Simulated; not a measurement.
# WN2 (R-3m): reference runs

Reference runs on WN2: the cell as given and a disturbed copy.

Program: an electronic-structure code. These are calculated values, not measurements. Logs are shortened: lines on timing, memory, paths and dates and some standing lists are left out, and cuts for length are marked.

## 1. Starting point

The structure is trigonal, space group R-3m (No. 166). Conventional cell: a = 2.890 Å, b = 2.890 Å, c = 16.400 Å, α = 90.00°, β = 90.00°, γ = 120.00°. W (site symmetry -3m) has 6 W at 2.89 Å and 8 N at 2.90 to 3.06 Å as nearest neighbours. N (site symmetry 3m) has 3 N at 1.70 Å as nearest neighbours.

## 2. Single point, PBE

Input file input.yaml:

```yaml
crystal:
  lattice:
    - [1.445, 0.834271139, 5.4666666667]
    - [-1.445, 0.834271139, 5.4666666667]
    - [0.0, -1.668542278, 5.4666666667]
  atoms:
    - { symbol: W, position: [0.0, 0.0, 0.0] }
    - { symbol: "N", position: [0.823, 0.823, 0.823] }
    - { symbol: "N", position: [0.177, 0.177, 0.177] }
kpoints:
  mp_grid: { grid: [11, 11, 11] }
scf:
  occupations: { method: fermi_dirac, width: 0.05 }
hamiltonian:
  xc: pbe
  pseudopotentials: { kind: all_electron, lapw: { basis_error: 0.001 } }
output:
  forces: true
  stress: true
  eigenvalues: true
  populations: true
```

Potentials or basis: all-electron LAPW, scalar-relativistic.

On the command line:

```bash
$ dft run input.yaml --threads 2 --pin off --max-ram 6144MiB --backend cpu --events-out ev --progress --plain --runs-dir out
```

Output:

```text
Warning: RAYON_NUM_THREADS=2 ignored (pool sized by the plan → 2); use --threads N
W: projections on atomic orbitals take those of the free atom 1s2 2s2 2p6 3s2 3p6 3d10 4s2 4p6 4d10 4f14 5s2 5p6 5d4 6s2, of charge +0.00 (hamiltonian.pseudopotentials.projection_atoms)
N: projections on atomic orbitals take those of the free atom 1s2 2s2 2p3, of charge +0.00 (hamiltonian.pseudopotentials.projection_atoms)
LAPW: plane waves up to 10.585 Å⁻¹, error target 1.0e-3 eV per atom; small_component_spin mean_spin; N in spheres of 0.851 Å, 7 of its electrons in bands, Dirac shells []; W in spheres of 1.177 Å, 46 of its electrons in bands, Dirac shells [] (how accurate: hamiltonian.pseudopotentials.lapw.basis_error, Limitations)
Engine: dft, x86_64-unknown-linux-gnu
Pseudopotentials: kind: all_electron
Pseudopotential: W, LAPW, valence charge 46, lapw/all_electron/scalar/gaussian/W, Koelling and Harmon's equation, gaussian nucleus
Pseudopotential: N, LAPW, valence charge 7, lapw/all_electron/scalar/gaussian/N, Koelling and Harmon's equation, gaussian nucleus
Functional definition: PBE
  parameter kappa = 0.804
  parameter beta = 0.06672455060314922
  exchange = pbe_x(kappa = kappa, mu = beta*pi^2/3)
  correlation = pbe_c(beta = beta)
Crystal: 3 atoms, lattice volume = 39.541 Å³
Basis set: ecut = 426.8704644012209 eV, 793 PW (Γ), FFT grids on a1−a3, a2−a3, a3, exchange–correlation at level 2
Bands: 36, of which v1, the nominal top of the filled ones, is band 30 counted from 1 (29 counted from 0)
Symmetry: 12 space group operations
Space group: R-3m (ITA 166), of the structure as read, at distance tolerance 3.4e-5 Å
k-points: 146 of 1331
Non-local potential: W, projectors of the file, none
Non-local potential: N, projectors of the file, none
Initial density: superposition of atomic densities (chi_scale 0.1, normalization cell, long waves kept (reshape's long-wave potential 0.35 eV rms))
Initial wavefunctions: plane waves of lowest kinetic energy (no species holds an atomic orbital)
Functional: x = pbe(κ = 0.804, μ = 0.2195149727645171), c = pbe(β = 0.06672455060314922)
iter 1 solved again at ethr=2.77e-3 eV; its pass at ethr=1.00e-1 eV (dr2=1.66e0 eV) is discarded
SCF iter   1: F=—  HF=-442174.636534 eV  |F-HF|=—  |Δ(HF+E_count)|=         —  Δρ=6.19e-2  dr2=1.66e0  ethr=2.77e-3  ⟨swp⟩=2.0  Hψ=32699  notcnv=0
preconditioner: auto → LDOS  [metal: Δε(μ)=0.003 eV  Ē_g=19.226 eV  σ=0.050 eV  W_gap=0.01  n_scr=16 (ndim 8)  ℏωp=32.3 eV  f_vac=0.021  D(μ)=2.37/eV (n_scr^D=28)  β→1.0]
iter 2 solved again at ethr=1.43e-4 eV; its pass at ethr=2.77e-3 eV (dr2=8.59e-2 eV) is discarded
SCF iter   2: F=—  HF=-442174.095570 eV  |F-HF|=—  |Δ(HF+E_count)|=   5.41e-1  Δρ=2.13e-2  dr2=8.60e-2  ethr=1.43e-4  ⟨swp⟩=2.0  Hψ=27456  notcnv=0
SCF iter   3: F=—  HF=-442174.088652 eV  |F-HF|=—  |Δ(HF+E_count)|=   6.92e-3  Δρ=5.10e-3  dr2=1.20e-2  ethr=1.43e-4  ⟨swp⟩=3.0  Hψ=17037  notcnv=0
SCF iter   4: F=—  HF=-442174.069081 eV  |F-HF|=—  |Δ(HF+E_count)|=         —  Δρ=2.19e-3  dr2=2.34e-3  ethr=2.00e-5  ⟨swp⟩=2.1  Hψ=15266  notcnv=0
the basis was enlarged: its passes take 246.4 KiB over the memory plan, 2 of 2 planned eigensolver slots
SCF iter   5: F=—  HF=-442174.065817 eV  |F-HF|=—  |Δ(HF+E_count)|=   3.26e-3  Δρ=7.44e-4  dr2=1.99e-4  ethr=3.89e-6  ⟨swp⟩=2.3  Hψ=15135  notcnv=0
SCF iter   6: F=—  HF=-442174.065682 eV  |F-HF|=—  |Δ(HF+E_count)|=   1.34e-4  Δρ=1.57e-4  dr2=7.68e-6  ethr=3.31e-7  ⟨swp⟩=2.2  Hψ=15132  notcnv=0
SCF iter   7: F=—  HF=-442174.065679 eV  |F-HF|=—  |Δ(HF+E_count)|=   3.22e-6  Δρ=2.17e-5  dr2=1.56e-7  ethr=1.28e-8  ⟨swp⟩=2.8  Hψ=15282  notcnv=0
SCF iter   8: F=-442174.065679 eV  HF=-442174.065679 eV  |F-HF|=1.71e-8  |Δ(HF+E_count)|=   2.58e-8  Δρ=5.52e-6  dr2=1.67e-8  ethr=2.60e-10  ⟨swp⟩=3.0  Hψ=15544  notcnv=0
SCF 1 converged in 8 iterations: F = -442174.065679 eV  dr2 = 1.67e-8
SCF converged after 8 iterations
Free energy (F): -442174.065679 eV
Harris-Foulkes:  -442174.065679 eV  (|F-HF|=1.71e-8)
Internal energy: -442174.047630 eV  (E = F + TS)
E sigma→0 (E₀):  -442174.056655 eV
Entropy (-TS):   -0.018049 eV (-6.016 meV/atom)
Fermi energy:    14.486972 eV
--- Per-component energies (eV) ---
  E_band       = -7508.114199
  E_kinetic    = 494833.301408
  E_xc         = -9195.876180
  E_electrostatic = -927811.472859  (all electrons and nuclei)
  E_smearing   = -0.018049  (= −TS)
  E_closure    = 0.000000  (closes the sum)
  E_atoms      = -442154.273653  (free atoms, spherical and without spin; not in F)
  Σ components = -442174.065679   (vs F -442174.065679, Δ=0.00e0)
  Basis errors (estimates in eV, not in F): energy 4.7e-4 per atom: plane waves 4.5e-4 (2.7e-4 summed), levels above the bands 1.2e-38, relativity 5.3e-8, radial functions 2.7e-5, core shells 2.4e-10; eigenvalues (radial functions only) 2.6e-6; not estimated: angular momenta, meshes, grids; target (lapw.basis_error) 1.0e-3; muffin-tin radii N 0.851 Å, W 1.177 Å
--- Forces (eV/Å), atoms counted from 1 ---
  atom   1  W      0.00000000     0.00000000     0.00000000
  atom   2  N      0.00000000    -0.00000000    -0.34483193
  atom   3  N      0.00000000     0.00000000     0.34483193
  max |Σ_I F_I| component: 2.63e-31 eV/Å
--- Stress (GPa, compression-positive) ---
      -20.606661       0.000000       0.000000
       -0.000000     -20.606661       0.000000
        0.000000       0.000000     -15.800145
  P = ⅓ Tr σ = -19.0045 GPa (-190.045 kbar)
--- Band table (eV; the first three rows and the last of 146) ---
  k-point 0: bands = ["-549.9966", "-404.0923", "-403.9784", "-403.9784", "-364.9149", "-364.9147", "-219.1317", "-219.1049", "-219.1049", "-219.0080", "-219.0080", "-59.9159", "-24.4252", "-23.5563", "-23.5563", "-14.3088", "-14.2740", "-14.2740", "-14.2272", "-14.2272", "-14.1357", "-14.0979", "-5.6852", "6.3320", "8.1513", "9.2532", "9.2532", "10.0696", "13.4858", "14.2208", "14.2208", "16.4307", "16.7597", "16.7597", "16.8282", "16.8282"]
  k-point 1: bands = ["-549.9966", "-404.0923", "-403.9784", "-403.9784", "-364.9149", "-364.9147", "-219.1317", "-219.1049", "-219.1049", "-219.0080", "-219.0080", "-59.9114", "-24.4172", "-23.6172", "-23.5705", "-14.3080", "-14.2755", "-14.2743", "-14.2273", "-14.2264", "-14.1339", "-14.1002", "-5.5467", "6.0747", "8.1261", "8.5024", "9.0652", "11.3579", "13.6033", "13.9705", "14.4882", "15.9733", "16.2658", "16.7318", "16.9810", "17.1034"]
  k-point 2: bands = ["-549.9966", "-404.0923", "-403.9784", "-403.9784", "-364.9149", "-364.9147", "-219.1317", "-219.1049", "-219.1049", "-219.0080", "-219.0080", "-59.8993", "-24.3958", "-23.7783", "-23.6084", "-14.3058", "-14.2795", "-14.2753", "-14.2274", "-14.2243", "-14.1289", "-14.1065", "-5.1369", "4.8764", "7.7282", "8.6182", "9.3955", "12.5512", "13.4271", "13.9431", "14.9684", "15.2648", "15.6212", "16.5310", "17.3741", "17.9209"]
  k-point 145: bands = ["-549.9966", "-404.0923", "-403.9784", "-403.9784", "-364.9149", "-364.9147", "-219.1317", "-219.1049", "-219.1049", "-219.0080", "-219.0080", "-59.9114", "-24.4178", "-23.6172", "-23.5705", "-14.3080", "-14.2755", "-14.2743", "-14.2273", "-14.2264", "-14.1339", "-14.1002", "-5.5091", "5.5576", "7.6412", "9.0782", "9.6035", "11.2147", "13.8892", "14.2784", "14.4575", "16.1251", "16.5079", "16.6886", "16.9494", "17.1319"]
--- Löwdin populations: 3 sites ---
  site symbol       q [e]
     0      W     73.6006
     1      N      7.1327
     2      N      7.1327
  spilling = 0.001521 (of n_electrons = 88.000000)
```

Run time: 42 s. Hardware: 2 threads of Intel Xeon at 2.70GHz, shared host; peak memory 0.87 GiB.

Results:

```
Free energy            : -442174.0657 eV
Pressure               : -19.0 GPa
Largest force          : 0.345 eV/Å
Band gap on the k mesh : none (metal or under the smearing width)
Loewdin charges        : W +0.40; N -0.13 e
```

Forces on the atoms (eV/Å):
```
W    0.000  0.000  0.000
N    0.000  0.000 -0.345
N    0.000  0.000  0.345
```

Stress tensor (GPa, compression positive):
```
-20.61   0.00   0.00
  0.00 -20.61   0.00
  0.00   0.00 -15.80
```

Caveat: so large a pressure means that the cell lies far from this level's equilibrium, or that cutoff or potentials fall short. The run has no spin-orbit coupling, so splittings on W are missing.

## 3. Single point, PBE (atoms moved at random, drawn with an rms of 0.05 Å)

Changes to input.yaml since step 2:

```diff
@@ -6,5 +6,5 @@
   atoms:
-    - { symbol: W, position: [0.0, 0.0, 0.0] }
-    - { symbol: "N", position: [0.823, 0.823, 0.823] }
-    - { symbol: "N", position: [0.177, 0.177, 0.177] }
+    - { symbol: W, position: [-0.002903, 0.001743, -0.007539] }
+    - { symbol: "N", position: [0.824196, 0.829308, 0.814188] }
+    - { symbol: "N", position: [0.167826, 0.168249, 0.193406] }
 kpoints:
```

Potentials or basis: all-electron LAPW, scalar-relativistic.

On the command line:

```bash
$ dft run input.yaml --threads 2 --pin off --max-ram 6144MiB --backend cpu --events-out ev --progress --plain --runs-dir out
```

Output:

```text
Warning: RAYON_NUM_THREADS=2 ignored (pool sized by the plan → 2); use --threads N
W: projections on atomic orbitals take those of the free atom 1s2 2s2 2p6 3s2 3p6 3d10 4s2 4p6 4d10 4f14 5s2 5p6 5d4 6s2, of charge +0.00 (hamiltonian.pseudopotentials.projection_atoms)
N: projections on atomic orbitals take those of the free atom 1s2 2s2 2p3, of charge +0.00 (hamiltonian.pseudopotentials.projection_atoms)
LAPW: plane waves up to 10.963 Å⁻¹, error target 1.0e-3 eV per atom; small_component_spin mean_spin; N in spheres of 0.820 Å, 7 of its electrons in bands, Dirac shells []; W in spheres of 1.146 Å, 46 of its electrons in bands, Dirac shells [] (how accurate: hamiltonian.pseudopotentials.lapw.basis_error, Limitations)
[... 3 set-up lines as earlier in the session ...]
[... 47 lines left out ...]
--- Forces (eV/Å), atoms counted from 1 ---
  atom   1  W     -0.00238070     0.02841621    -0.34220469
  atom   2  N      0.00659594     0.50437271    -0.24943706
  atom   3  N     -0.00420981    -0.53278402     0.59170729
  max |Σ_I F_I| component: 6.55e-5 eV/Å
--- Stress (GPa, compression-positive) ---
      -16.601833      -0.380080      -0.016772
       -0.380080     -25.172363      -0.434025
       -0.016772      -0.434025     -15.634997
  P = ⅓ Tr σ = -19.1364 GPa (-191.364 kbar)
--- Band table (eV; the first three rows and the last of 666) ---
  k-point 0: bands = ["-549.9915", "-404.0883", "-403.9729", "-403.9726", "-364.9341", "-364.9212", "-219.1279", "-219.1006", "-219.0993", "-219.0021", "-219.0021", "-59.9111", "-24.4245", "-23.5511", "-23.5480", "-14.3051", "-14.2704", "-14.2691", "-14.2218", "-14.2217", "-14.1295", "-14.0916", "-5.7318", "6.3280", "8.1464", "8.6642", "9.8473", "10.0481", "13.4920", "14.2280", "14.2289", "15.9751", "16.4323", "16.8275", "16.8350", "17.5737"]
  k-point 1: bands = ["-549.9915", "-404.0883", "-403.9729", "-403.9726", "-364.9341", "-364.9212", "-219.1279", "-219.1006", "-219.0993", "-219.0021", "-219.0021", "-59.9066", "-24.4166", "-23.6119", "-23.5623", "-14.3043", "-14.2719", "-14.2695", "-14.2218", "-14.2210", "-14.1276", "-14.0940", "-5.5894", "5.9745", "7.7878", "8.5240", "9.6019", "11.1900", "13.6061", "13.9786", "14.4945", "16.0421", "16.2769", "16.3560", "16.7658", "17.6877"]
  k-point 2: bands = ["-549.9915", "-404.0883", "-403.9729", "-403.9726", "-364.9341", "-364.9212", "-219.1279", "-219.1006", "-219.0993", "-219.0021", "-219.0021", "-59.8945", "-24.3952", "-23.7730", "-23.6002", "-14.3021", "-14.2759", "-14.2705", "-14.2219", "-14.2188", "-14.1227", "-14.1003", "-5.1656", "4.5767", "7.6199", "9.0515", "9.4114", "12.4765", "13.4197", "13.9567", "15.0193", "15.2690", "15.6157", "16.5355", "17.3204", "18.0115"]
  k-point 665: bands = ["-549.9915", "-404.0883", "-403.9729", "-403.9726", "-364.9341", "-364.9212", "-219.1279", "-219.1006", "-219.0993", "-219.0021", "-219.0021", "-59.8553", "-24.3257", "-24.2698", "-23.7235", "-14.2952", "-14.2867", "-14.2750", "-14.2218", "-14.2119", "-14.1192", "-14.1063", "-3.0170", "0.5756", "7.4100", "9.3351", "10.5162", "11.0606", "13.0099", "14.2407", "15.5220", "15.9311", "16.9697", "18.9204", "19.7755", "20.4878"]
--- Löwdin populations: 3 sites ---
  site symbol       q [e]
     0      W     73.6009
     1      N      7.1301
     2      N      7.1339
  spilling = 0.001536 (of n_electrons = 88.000000)
```

populations.tsv:

```text
# site	symbol	l	j	q
# orbitals = lowdin
# n_electrons = 88.000000
# spilling = 0.001536
# projection_atom_W: 1s2 2s2 2p6 3s2 3p6 3d10 4s2 4p6 4d10 4f14 5s2 5p6 5d4 6s2
# projection_atom_N: 1s2 2s2 2p3
0	W	0_1S	-	2.000000
0	W	0_2S	-	1.999991
0	W	0_3S	-	1.999889
0	W	0_4S	-	1.998859
0	W	0_5S	-	1.980957
0	W	0_6S	-	0.904259
0	W	1_2P	-	6.000000
0	W	1_3P	-	5.999999
0	W	1_4P	-	5.999950
0	W	1_5P	-	5.992437
0	W	2_3D	-	10.000000
0	W	2_4D	-	9.999978
0	W	2_5D	-	4.724742
0	W	3_4F	-	13.999809
1	N	0_1S	-	1.998939
1	N	0_2S	-	1.760138
1	N	1_2P	-	3.370984
2	N	0_1S	-	1.998962
2	N	0_2S	-	1.765273
2	N	1_2P	-	3.369666
```

Run time: 4.6 min. Hardware: 2 threads of Intel Xeon at 2.70GHz, shared host; peak memory 2.6 GiB.

What came out:

```
Free energy            : -442174.0863 eV
Pressure               : -19.1 GPa
Largest force          : 0.796 eV/Å
Band gap on the k mesh : none (metal or under the smearing width)
Loewdin charges        : W +0.40; N -0.13 e
```

Forces on the atoms (eV/Å):
```
W   -0.002  0.028 -0.342
N    0.007  0.504 -0.249
N   -0.004 -0.533  0.592
```

Levels at points of the mesh, in eV from the Fermi level:
```
           k point  band 28  band 29  band 30  band 31  band 32  band 33
(0.00, 0.00, 0.00)    -4.45    -1.01    -0.27    -0.27     1.48     1.93
```
